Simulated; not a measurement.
# ZnCdSeS: the cost of one run

Program: an electronic-structure code. Level of theory: DFT PBEsol, scalar-relativistic, plane waves, PAW. These are calculated values, not measurements.

## 1. The structure to begin with

It takes space group P3m1 (No. 156, trigonal). Conventional cell: a = 4.108 Å, b = 4.108 Å, c = 6.828 Å, α = 90.00°, β = 90.00°, γ = 120.00°. Zn (site symmetry 3m) has 3 S at 2.46 Å and 1 Se at 2.49 Å as nearest neighbours. Cd (site symmetry 3m) has 1 S at 2.56 Å and 3 Se at 2.62 Å as nearest neighbours. Around Se (site symmetry 3m) lie 1 Zn at 2.49 Å and 3 Cd at 2.62 Å. S (site symmetry 3m) is surrounded by 3 Zn at 2.46 Å and 1 Cd at 2.56 Å.

Coordinates:

```
CELL_PARAMETERS angstrom
4.10752 0.00000 0.00000
-2.05376 3.55722 0.00000
0.00000 0.00000 6.82765
ATOMIC_POSITIONS crystal
Zn 0.33333 0.66667 0.98950
Cd 0.00000 0.00000 0.51697
Se 0.33333 0.66667 0.35357
S 0.00000 0.00000 0.89196
```

Source of the structure: the Materials Project (structure only).

(A quick probe on a coarse mesh, which set the mesh and smearing, is not shown.)

## 3. Relaxing cell and atoms

input.yaml reads:

```yaml
crystal:
  lattice:
    - [4.1075228786, 0.0, 0.0]
    - [-2.0537614393, 3.5572191595, 0.0]
    - [0.0, 0.0, 6.827649]
  atoms:
    - { symbol: Zn, position: [0.33333333, 0.66666667, 0.989503] }
    - { symbol: Cd, position: [0.0, 0.0, 0.51697] }
    - { symbol: Se, position: [0.33333333, 0.66666667, 0.353565] }
    - { symbol: S, position: [0.0, 0.0, 0.891962] }
basis:
  ecutwfc: 420
kpoints:
  mp_grid: { grid: [12, 12, 6] }
hamiltonian:
  xc: pbesol
scf:
  occupations: { method: gaussian, width: 0.02 }
output:
  forces: true
  stress: true
  eigenvalues: true
relax:
  adjacent_minimum: "off"
  f_tol: 0.005
  max_steps: 80
  cell: { stress_tol: 0.05 }
```

Run with:

```bash
> dft run input.yaml --threads 1 --pin off --max-ram 2560MiB --backend cpu --events-out ev --progress --plain --runs-dir out
```

Q: Estimate wall time and peak memory on 1 thread of Arm Neoverse V2, shared host.

About 2.8 min, with a peak of 0.55 GiB.
